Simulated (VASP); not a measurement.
Set up this calculation in VASP 6.6.1, as the native input.

| Property | Result |
| --- | --- |
| Task | single point |
| Functional | PBE |
| Potentials or basis | VASP PAW PBE potentials, release 64 (Bi_d, Fe, O) |
| Cutoff | 520 eV |
| k mesh | 7 × 7 × 7 |
| Occupations | fermi-dirac, width 0.05 eV |
| Spin | collinear spin, typed start |
| Starting moments | [0.0, 4.5, 0.0, 0.0, 0.0] μB |
| Dipole correction | no |
| Further INCAR settings | ALGO = Normal; EDIFF = 1e-06; NBANDS = 32 |

The structure of FeBiO3 lies in POSCAR:

```
FeBiO3
1.0
    2.7847143978      1.6077556072      2.2975621059
   -2.7847143978      1.6077556072      2.2975621059
    0.0000000000     -3.2155112144      2.2975621059
Bi Fe O
1 1 3
Direct
    0.0000000000      0.0000000000      0.0000000000
    0.5000000000      0.5000000000      0.5000000000
    0.5000000000      0.5000000000      0.0000000000
    0.5000000000      0.0000000000      0.5000000000
    0.0000000000      0.5000000000      0.5000000000
```

Measurements of this composition are mostly on another form, of space group No. 161.

The input as run:

INCAR

```
SYSTEM = FeBiO3
PREC = Accurate
ENCUT = 520
EDIFF = 1E-6
ISMEAR = -1
SIGMA = 0.05
LREAL = .False.
LASPH = .True.
NELM = 150
ALGO = Normal
ISIF = 2
LWAVE = .False.
LCHARG = .False.
ISPIN = 2
MAGMOM = 0 4.5 0 0 0
LORBIT = 11
LMAXMIX = 4
GGA = PE
NBANDS = 32
```

KPOINTS

```
regular mesh
0
Gamma
  7 7 7
  0 0 0
```

Potentials or basis: VASP PAW PBE potentials, release 64 (Bi_d, Fe, O).

Launch:

```console
$ cat potpaw_PBE.64/Bi_d/POTCAR potpaw_PBE.64/Fe/POTCAR potpaw_PBE.64/O/POTCAR > POTCAR
$ mpirun -np 1 vasp_std > vasp.out
```

Results of the run:

```
Pressure                                              : -9.6 GPa
Band gap on the k mesh                                : none (metal or under the smearing width)
Net moment                                            : 3.28 μB per cell
Site moments                                          : Bi -0.00; Fe +2.95; O +0.08 μB
Valence electrons inside the program's atomic spheres : Bi 12.32; Fe 7.00; O 4.94
```

Caveat: spin-orbit coupling is left out, which moves the levels of the heavy elements; a cell with one magnetic atom can't hold antiferromagnetic order, which such compounds often take; semilocal functionals often make such compounds metallic where correlation or magnetic order opens a gap, which also shifts bond lengths.

Wall time 2.7 min on 1 thread of Intel(R) Xeon(R) Platinum 8259CL CPU @ 2.50GHz (Skylake/Cascade Lake), on a shared host, peak memory 0.28 GiB.
